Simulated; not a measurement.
Field gradients at the nuclei of KYS₂

```
CELL_PARAMETERS angstrom
2.01080 1.16094 7.29467
-2.01080 1.16094 7.29467
0.00000 -2.32187 7.29467
ATOMIC_POSITIONS crystal
K 0.00000 0.00000 0.00000
Y 0.50000 0.50000 0.50000
S 0.23444 0.23444 0.23444
S 0.76556 0.76556 0.76556
```

Atom numbers follow the list: K1, Y2, S3, S4.

The conventional cell has a = 4.022 Å, b = 4.022 Å, c = 21.884 Å, α = 90.00°, β = 90.00°, γ = 120.00°. K (atom 1) is surrounded by 6 S at 3.17 Å. Y (atom 2) is surrounded by 6 S at 2.76 Å. Around S (atom 3) lie 3 Y at 2.76 Å.

The cell is a measured one (Crystallography Open Database entry 2105803); the temperature and pressure of the measurement aren't taken into account, and nothing was relaxed.

Methods: DFT, PBE, all-electron PAW with datasets made for the crystal, scalar-relativistic; DFT, PBE, PAW with the program's default frozen-core files, scalar-relativistic.

For the crystal-made all-electron datasets (AE datasets): a Γ-centred 9×9×9 k mesh, Fermi–Dirac smearing of 0.03 eV, cutoff 240 eV (chosen by the program for this cell), no spin polarisation. PAW takes a cutoff of 420 eV at this cell. The runs share mesh, smearing and spin set-up.

No spin–orbit coupling: at heavy atoms the gradients can be off by tens of per cent for that reason.

Vzz is the principal value of largest size of the traceless field-gradient tensor, in 10²¹ V/m², and η = (Vxx − Vyy)/Vzz with |Vzz| ≥ |Vyy| ≥ |Vxx|.

```
site  site symmetry  Vzz (η), AE datasets      Vzz (η), PAW
  K1            -3m      -1.83 (η = 0.00)  -1.86 (η = 0.00)
  Y2            -3m       1.92 (η = 0.00)   1.94 (η = 0.00)
  S3             3m      -0.02 (η = 0.00)  -0.02 (η = 0.00)
```

The Cartesian tensor at Y2 from AE datasets, in 10²¹ V/m²:

```
-0.96  0.00  0.00
 0.00 -0.96  0.00
 0.00  0.00  1.92
```

Taking Q(K-39) = 0.0585 b, what quadrupole coupling constant follows at K1 from AE datasets?

Cq = eQVzz/h = 24.180 MHz × 0.0585 × (-1.83) = -2.59 MHz.

Two timed runs behind this (inputs of 4 atoms) needed 38 s of wall time each, on one thread (processor not recorded). The program was a development build.
